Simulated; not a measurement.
## ScF3 under changes of volume

One of the cells (16.150 Å³/atom); the others are scaled copies at fixed shape and fractional positions:

```
Sc F
1.0
     4.01245    0.00000    0.00000
     0.00000    4.01245    0.00000
     0.00000    0.00000    4.01245
Sc F
1 3
Cartesian
  0.0000 0.0000 0.0000
  0.0000 0.0000 2.0062
  0.0000 2.0062 0.0000
  2.0062 0.0000 0.0000
```

| Property | Result |
| --- | --- |
| Program | unnamed code |
| Functional | PBEsol |
| Potentials or basis | all-electron LAPW, scalar-relativistic |
| Cutoff | 355 eV (chosen from the basis error) |
| Basis error allowed | 0.002 eV/atom |
| k mesh | 7 × 7 × 7 |
| Occupations | fermi-dirac, width 0.05 eV |
| Spin | no spin polarisation |

```tsv
volume (Å³/atom)	energy over the lowest point (meV/atom)	pressure (GPa)	gap on the mesh (eV)
15.181	?	?	?
15.504	10.90	5.0	6.53
15.827	3.23	2.7	6.43
16.150	0.00	0.6	6.32
16.473	0.76	-1.3	6.22
16.796	5.11	-3.0	6.12
17.119	12.67	-4.5	6.02
```

What does the run at 15.181 Å³/atom give?

Energy over the lowest point 23.54 meV/atom; pressure 7.6 GPa; gap on the mesh 6.64 eV.

Worked out: A Birch-Murnaghan fit of order 3 (a polynomial in V^(-2/3)) to the other rows has its minimum at 16.25 Å³/atom with B0 = V·E''(V) = 96 GPa and B' = 4.4. It gives 23.53 meV/atom at 15.181 Å³/atom, against the run's 23.54, and -dE/dV = 7.6 GPa, against 7.6. A straight line through the other rows of the gap, of slope -5.16 eV per unit of ln V, extrapolates to 6.64 eV, against the run's 6.64.

Energies are extrapolated to zero smearing.

Caveats: an odd mesh through Γ misses points on the zone boundary, where band edges often lie.

Cost: 7 timed runs behind this (PBEsol single point; inputs of 4 atoms) took 8 to 8.5 s of wall time each (median 8.4 s), on 2 threads of Arm Neoverse V1. Launch command: `dft run input.yaml --threads 2 --pin off --max-ram 6144MiB --backend cpu --events-out ev --progress --plain --runs-dir out`. The hosts were shared, and the program was a development build.
